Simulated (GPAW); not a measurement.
# PbS (P-6m2) in GPAW: further runs, part 2 of 2

GPAW 26.7.0. The steps go on from the part before.

## Step 3: Equation of state, LDA

File run.py:

```python
from ase import Atoms
from ase.eos import EquationOfState
from ase.io import Trajectory
from ase.units import GPa
from gpaw import GPAW, PW

atoms = Atoms(['Pb', 'S'],
              cell=[[4.0896976867, 0.0, 0.0],
                    [-2.0448488433, 3.5417820905, 0.0],
                    [0.0, 0.0, 3.788167]],
              scaled_positions=[[0.0, 0.0, 0.0],
                                [0.6666666667, 0.3333333333, 0.5]],
              pbc=True)

traj = Trajectory('eos.traj', 'w')
volumes, energies = [], []
for x in [0.94, 0.96, 0.98, 1.0, 1.02, 1.04, 1.06]:
    a = atoms.copy()
    a.set_cell(atoms.cell * x**(1 / 3), scale_atoms=True)
    calc = GPAW(mode=PW(600),
                xc='LDA',
                kpts={'size': (6, 6, 6), 'gamma': True},
                occupations={'name': 'fermi-dirac', 'width': 0.05},
                nbands=19,
                convergence={'density': 1e-05, 'energy': 1e-05},
                maxiter=150,
                txt=f'eos-{x:.2f}.txt')
    a.calc = calc
    energies.append(a.get_potential_energy(force_consistent=True))
    volumes.append(a.get_volume())
    p = -a.get_stress()[:3].mean() / GPa
    calc.write(f'eos-{x:.2f}.gpw')
    traj.write(a)
    print(f'{x:.2f} {volumes[-1]:10.4f} A^3 {energies[-1]:14.6f} eV {p:9.3f} GPa', flush=True)

v0, e0, B = EquationOfState(volumes, energies, eos='birchmurnaghan').fit()
print(f'V0 = {v0:.4f} A^3, E0 = {e0:.6f} eV, B0 = {B / GPa:.2f} GPa')
```

Potentials or basis: the program's PAW data sets (release 1.2.1) made for this functional, pw.

Launch:

```sh
OMP_NUM_THREADS=1 python run.py
```

Log:

```text
__  _  _
 | _ |_)|_||  |
 |__||  | ||/\| - 26.7.0

Input parameters:
  mode=PW(ecut=600.0),
  convergence={'density': 1e-05, 'energy': 1e-05},
  kpts=MonkhorstPack(size=(6, 6, 6), gamma=True),
  maxiter=150,
  nbands=19,
  occupations=Occupations(name='fermi-dirac', width=0.05),
  xc=XC(name='LDA')

Diagonalizing LCAO Hamiltonian
Converting LCAO to pw mode

             S

       Pb

Atoms  # Å, Bohr magnetons
|   | symbol |        x |        y |        z |    initial magnetic moments |
|---|--------|----------|----------|----------|-----------------------------|
| 0 |     Pb | 0.000000 | 0.000000 | 0.000000 | ( 0.0000,  0.0000,  0.0000) |
| 1 |      S | 2.003106 | 1.156494 | 1.855418 | ( 0.0000,  0.0000,  0.0000) |

Unit cell  # Å
| periodic |         x |        y |        z |  lengths |     angles |
|----------|-----------|----------|----------|----------|------------|
|      yes |  4.006211 | 0.000000 | 0.000000 | 4.006211 |  90.000000 |
|      yes | -2.003106 | 3.469481 | 0.000000 | 4.006211 |  90.000000 |
|      yes |  0.000000 | 0.000000 | 3.710836 | 3.710836 | 120.000000 |

Number of symmetries: 12
Symmetry operations  # r_c * U_cc + t_c -> r_c
|    | kind |            matrix            |
|----|------|------------------------------|
|  0 |  σ   |  1, 1, 0,  0,-1, 0,  0, 0, 1 |
|  1 |  C2  |  1, 1, 0,  0,-1, 0,  0, 0,-1 |
|  2 |  E   |  1, 0, 0,  0, 1, 0,  0, 0, 1 |
|  3 |  σ   |  1, 0, 0,  0, 1, 0,  0, 0,-1 |
|  4 |  C3  |  0, 1, 0, -1,-1, 0,  0, 0, 1 |
|  5 |  S3  |  0, 1, 0, -1,-1, 0,  0, 0,-1 |
|  6 |  σ   |  0,-1, 0, -1, 0, 0,  0, 0, 1 |
|  7 |  C2  |  0,-1, 0, -1, 0, 0,  0, 0,-1 |
|  8 |  σ   | -1, 0, 0,  1, 1, 0,  0, 0, 1 |
|  9 |  C2  | -1, 0, 0,  1, 1, 0,  0, 0,-1 |
| 10 |  C3  | -1,-1, 0,  1, 0, 0,  0, 0, 1 |
| 11 |  S3  | -1,-1, 0,  1, 0, 0,  0, 0,-1 |

BZ-sampling:
  Number of BZ points: 216
  Number of IBZ points: 28

  Monkhorst-Pack size: [6, 6, 6]
  Monkhorst-Pack shift: [0.08333333333333333, 0.08333333333333333, 0.08333333333333333]

K-points  # in reciprocal-cell coordinates
|     |                                coordinates |     weight |
|-----|--------------------------------------------|------------|
|   0 | (  0.00000000,   0.00000000,   0.00000000) | 0.00462963 |
|   1 | (  0.00000000,   0.00000000,   0.16666667) | 0.00925926 |
|   2 | (  0.00000000,   0.00000000,   0.33333333) | 0.00925926 |
|   3 | (  0.00000000,   0.00000000,   0.50000000) | 0.00462963 |
|   4 | (  0.16666667,   0.00000000,   0.00000000) | 0.02777778 |
|   5 | (  0.16666667,   0.00000000,   0.16666667) | 0.05555556 |
|   6 | (  0.16666667,   0.00000000,   0.33333333) | 0.05555556 |
|   7 | (  0.16666667,   0.00000000,   0.50000000) | 0.02777778 |
|   8 | (  0.33333333,  -0.16666667,   0.00000000) | 0.02777778 |
|   9 | (  0.33333333,  -0.16666667,   0.16666667) | 0.05555556 |
| ... |                                            |            |
|  27 | (  0.50000000,   0.50000000,   0.50000000) | 0.01388889 |

Plane wave coefficients: 1740
Cutoff: 600.0 eV

Spin-components: 1 (collinear spins)
Bands:           19
Projectors:      11
Spin-degeneracy: 2
Datatype:        complex128

Parallelization:
  kpt:    1
  domain: 1
  band:   1

Density:
  Valence electrons: 20.0
  Components: 1
  Grid points: [24 24 21]
  Charge: 0.0  # |e|

Potential:
  Grid points: [24 24 21]

species:
  Pb:
    name:    Lead
    Z:       82.0
    valence: 14
    core:    68
    charge:  0.0  # [|e|]
    compensation charges:
      type: gauss
      rc: 0.38  # [Å]
      lmax: 2
    cutoffs:
      filter: 2.36  # [Å]
      core: 2.43  # [Å]
    projectors
    | kind |    occ | energy [eV] | rcut [Å] |
    |------|--------|-------------|----------|
    |   6s |  2.000 |     -12.249 |    1.259 |
    |   6p |  2.000 |      -3.713 |    1.275 |
    |   5d | 10.000 |     -21.326 |    1.217 |
    |    s |        |      14.962 |    1.259 |
    |    p |        |      23.498 |    1.275 |
    |    d |        |       5.885 |    1.217 |

    Using partial waves for Pb as LCAO basis

  S:
    name:    Sulfur
    Z:       16.0
    valence: 6
    core:    10
    charge:  0.0  # [|e|]
    compensation charges:
      type: gauss
      rc: 0.24  # [Å]
      lmax: 2
    cutoffs:
      filter: 1.77  # [Å]
      core: 1.66  # [Å]
    projectors
    | kind |    occ | energy [eV] | rcut [Å] |
    |------|--------|-------------|----------|
    |   3s |  2.000 |     -17.278 |    0.974 |
    |   3p |  4.000 |      -7.106 |    0.979 |
    |    s |        |       9.933 |    0.974 |
    |    p |        |      20.105 |    0.979 |
    |    d |        |       0.000 |    0.900 |

    Using partial waves for S as LCAO basis

Reference energy: -577795.517574  # eV

eigensolver:
  PPCG
  Converge bands: occupied
  niter=2

density mixing:
  MSR1-Mixer
  Pratt-step length: 0.05
  Maximum mixing coefficient: 0.75
  Old densities: 10
  SVD Regularization: 0.005
  Good broyden scale: 1.0
  Trust region scale: 1.0
  Backstep threshold: 4.0
  History deletion threshold: 6.0
  Fourier metric: weight=20.0, sigma=0.015

occupation numbers:
  Fermi-Dirac:
    width: 0.0500  # eV

poisson solver:
  ecut: 4800.0  # eV

xc functional:
  name: None

convergence criteria:
- Maximum integral of absolute [dens]ity change: 1e-05 electrons / valence electron
- Maximum [total energy] change in last 3 cyles: 1e-05 eV / valence electron
- Maximum integral of absolute [eigenst]ate change: 4e-08 eV^2 / valence electron
maximum number of iterations: 150

SCF iterations
|iter     | |      energy | eigst |  dens |
|---------|-|-------------|-------|-------|
|iter:   1| |  -10.479968 | -0.12 |       |
|iter:   2| |  -10.365131 | -1.90 | -1.18 |
|iter:   3| |  -10.010763 | -1.73 | -1.23 |
|iter:   4| |  -10.005615 | -3.69 | -1.83 |
|iter:   5| |  -10.004726 | -4.37 | -2.21 |
|iter:   6| |  -10.004735 | -5.70 | -3.15 |
|iter:   7| |  -10.004736c| -6.56 | -3.68 |
|iter:   8| |  -10.004736c| -7.74c| -4.44 |
|iter:   9| |  -10.004736c| -8.13c| -5.22c|

Converged in 9 steps
Energy contributions relative to reference atoms: (reference = -577795.517574)

Energy contributions:
  Kinetic:          13.893986
  Coulomb:         -14.442081
  Zero:              0.035001
  External:          0.000000
  Xc:               -9.490899
  Entropy:          -0.001487
  Spinorbit:         0.000000
  ----------------------------
  Free energy:     -10.005479
  Extrapolated:    -10.004736

dipole moment: (-7.670276, -15.207685, -15.751584)  # |e|*Ang

Fermi level: 6.136
Eigenvalues  # (at kpt = [0.000, 0.000, 0.000])
| band index |      eig [eV] | occ [0-2] |
|------------|---------------|-----------|
|          0 |       -10.833 |     2.000 |
|        ... |               |           |
|          2 |       -10.793 |     2.000 |
|          3 |       -10.689 |     2.000 |
|          4 |       -10.689 |     2.000 |
|          5 |        -7.595 |     2.000 |
|          6 |        -0.332 |     2.000 |
|          7 |         3.602 |     2.000 |
[... 9 lines left out ...]
|         17 |        17.301 |     0.000 |
|         18 |        17.301 |     0.000 |

No gap
No difference between direct/indirect transitions

Stress tensor  # eV/Ang^3
|         x |         y |        z |
|-----------|-----------|----------|
|  0.012065 | -0.000000 | 0.000000 |
| -0.000000 |  0.012065 | 0.000000 |
|  0.000000 |  0.000000 | 0.007213 |

# Writing to eos-0.94.gpw (mode='')
```

Run time: 50 s. Hardware: 1 thread of AMD EPYC 9R45 (Zen 5), shared host; peak memory 0.26 GiB.

Results:

* Equilibrium volume: 25.10 Å³/atom (rough: see the caveat)
* Bulk modulus at fixed shape and positions: 63 GPa (rough)

Energy against volume, from the lowest point:
```csv
volume (Å³/atom),energy (meV/atom)
25.789,0.00
26.338,7.51
26.887,18.63
27.435,33.03
27.984,50.35
28.533,70.26
29.082,92.47
```

Caveat: the minimum lies near or beyond the end of the volumes run; the cell was scaled at fixed shape and fractional positions, which overstates the stiffness of a crystal with free parameters, most of all of layers and chains. Spin-orbit coupling is left out, which matters for the levels of Pb.

## Step 4: Band structure, PBE

File run.py:

```python
from ase import Atoms
from ase.dft.bandgap import bandgap
from ase.io import write
from ase.units import GPa
from gpaw import GPAW, PW

atoms = Atoms(['Pb', 'S'],
              cell=[[4.0896976867, 0.0, 0.0],
                    [-2.0448488433, 3.5417820905, 0.0],
                    [0.0, 0.0, 3.788167]],
              scaled_positions=[[0.0, 0.0, 0.0],
                                [0.6666666667, 0.3333333333, 0.5]],
              pbc=True)

calc = GPAW(mode=PW(600),
            xc='PBE',
            kpts={'size': (6, 6, 6), 'gamma': True},
            occupations={'name': 'fermi-dirac', 'width': 0.05},
            nbands=19,
            convergence={'density': 1e-05, 'energy': 1e-05},
            maxiter=150,
            txt='gpaw.txt')
atoms.calc = calc
energy = atoms.get_potential_energy()
forces = atoms.get_forces()
stress = atoms.get_stress()
calc.write('gs.gpw')
write('result.traj', atoms)
print(f'Energy: {energy:.6f} eV')
print('Forces (eV/A):')
print(forces.round(4))
print('Stress (GPa):', (stress / GPa).round(3))
print('Fermi level:', round(calc.get_fermi_level(), 4), 'eV')
print(f'Gap: {bandgap(calc)[0]:.4f} eV, direct: {bandgap(calc, direct=True)[0]:.4f} eV')

path = atoms.cell.bandpath('GMKGALHA,LM,KH', npoints=60, eps=1e-4)
bs_calc = calc.fixed_density(kpts=path, symmetry='off', nbands=31,
                             convergence={'bands': 'CBM+6.0', 'eigenstates': 1e-6}, txt='bands.txt')
bs = bs_calc.band_structure()
bs.write('bs.json')
print(f'Gap on the path: {bandgap(bs_calc)[0]:.4f} eV')
```

Potentials or basis: GPAW PAW data sets (gpaw-data 1.2.1), pw.

Launch:

```sh
OMP_NUM_THREADS=1 python run.py
```

It took 24 s on 1 thread of AMD EPYC 9R45 (Zen 5), shared host; peak memory 0.27 GiB.

Results (log left out):

```
Free energy             : -8.7443 eV
Pressure                : -0.4 GPa
Band gap along the path : none (metal or under the smearing width)
```

Stress tensor (GPa, compression positive):
```
-0.45  0.00  0.00
 0.00 -0.45  0.00
 0.00  0.00 -0.21
```

Levels at the corners of the path, in eV from the Fermi level:
```tsv
point	band 6	band 7	band 8	band 9	band 10	band 11	band 12	band 13	band 14
Γ	-13.22	-6.46	-2.23	-1.76	-1.76	3.37	3.37	5.19	6.40
M	-12.15	-8.46	-2.77	-1.85	-1.25	1.85	3.84	5.17	5.33
K	-11.97	-8.56	-4.20	-1.10	0.07	1.76	3.45	3.71	8.16
Γ	-13.22	-6.46	-2.23	-1.76	-1.76	3.37	3.37	5.19	6.40
A	-12.13	-8.97	-1.17	-1.17	-0.02	0.80	3.77	3.77	8.11
L	-11.51	-7.37	-4.14	-4.10	-1.50	2.04	2.71	2.72	8.18
H	-11.43	-7.06	-4.18	-4.02	-2.37	-0.40	4.10	5.73	7.63
A	-12.13	-8.97	-1.17	-1.17	-0.02	0.80	3.77	3.77	8.11
L	-11.51	-7.37	-4.14	-4.10	-1.50	2.04	2.71	2.72	8.18
M	-12.15	-8.46	-2.77	-1.85	-1.25	1.85	3.84	5.17	5.33
K	-11.97	-8.56	-4.20	-1.10	0.07	1.76	3.45	3.71	8.16
H	-11.43	-7.06	-4.18	-4.02	-2.37	-0.40	4.10	5.73	7.63
```

Caveat: spin-orbit coupling is left out, which moves the levels of the heavy elements.

## Step 5: Band structure, PBEsol

Edit run.py of step 4 so:

```diff
@@ -4,3 +4,5 @@
 from ase.units import GPa
-from gpaw import GPAW, PW
+from gpaw import GPAW, PW, setup_paths
+
+setup_paths.insert(0, '.')
 
@@ -15,3 +17,3 @@
 calc = GPAW(mode=PW(600),
-            xc='PBE',
+            xc='PBEsol',
             kpts={'size': (6, 6, 6), 'gamma': True},
```

Potentials or basis: PAW data sets generated in the run's folder for this functional, pw.

Launch:

```sh
gpaw-setup -f PBEsol Pb S
OMP_NUM_THREADS=1 python run.py
```

It took 27 s on 1 thread of AMD EPYC 9R45 (Zen 5), shared host; peak memory 0.27 GiB.

It converged, with:

* Free energy: -9.4043 eV
* Pressure: -3.1 GPa
* Band gap along the path: none (metal or under the smearing width)

Stress tensor (GPa, compression positive):
```
-3.07  0.00  0.00
 0.00 -3.07  0.00
 0.00  0.00 -3.24
```

Levels at the corners of the path, in eV from the Fermi level:
```
point  band 6  band 7  band 8  band 9  band 10  band 11  band 12  band 13  band 14
    Γ  -13.23   -6.49   -2.25   -1.76    -1.76     3.31     3.31     5.07     6.35
    M  -12.14   -8.51   -2.79   -1.91    -1.25     1.80     3.77     5.14     5.20
    K  -11.96   -8.61   -4.26   -1.10     0.08     1.68     3.39     3.65     8.05
    Γ  -13.23   -6.49   -2.25   -1.76    -1.76     3.31     3.31     5.07     6.35
    A  -12.12   -9.02   -1.17   -1.17    -0.03     0.69     3.72     3.72     8.02
    L  -11.49   -7.41   -4.19   -4.15    -1.50     1.98     2.63     2.64     8.05
    H  -11.41   -7.10   -4.22   -4.07    -2.39    -0.50     4.05     5.70     7.50
    A  -12.12   -9.02   -1.17   -1.17    -0.03     0.69     3.72     3.72     8.02
    L  -11.49   -7.41   -4.19   -4.15    -1.50     1.98     2.63     2.64     8.05
    M  -12.14   -8.51   -2.79   -1.91    -1.25     1.80     3.77     5.14     5.20
    K  -11.96   -8.61   -4.26   -1.10     0.08     1.68     3.39     3.65     8.05
    H  -11.41   -7.10   -4.22   -4.07    -2.39    -0.50     4.05     5.70     7.50
```

Caveat: spin-orbit coupling is left out, which moves the levels of the heavy elements.

## Step 6: The runs side by side

```tsv
task	level	potentials or basis	band path	band points	pressure (GPa)
band structure	LDA	the program's PAW data sets (release 1.2.1) made for this functional, pw	GMKGALHA,LM,KH	60	-4.7
equation of state	LDA	the program's PAW data sets (release 1.2.1) made for this functional, pw	-	-	-
band structure	PBE	GPAW PAW data sets (gpaw-data 1.2.1), pw	GMKGALHA,LM,KH	60	-0.4
band structure	PBEsol	PAW data sets generated in the run's folder for this functional, pw	GMKGALHA,LM,KH	60	-3.1
```

Alike in all rows: no spin polarisation; cell as given; k mesh 6 × 6 × 6; cutoff (eV) 600; smearing fermi-dirac 0.05 eV.

Caveats: spin-orbit coupling is left out, which moves the levels of the heavy elements (some runs); the minimum lies near or beyond the end of the volumes run (some runs); the cell was scaled at fixed shape and fractional positions, which overstates the stiffness of a crystal with free parameters, most of all of layers and chains (some runs).

Total energies depend on the potentials used, so only differences within one code and one set of settings carry meaning.
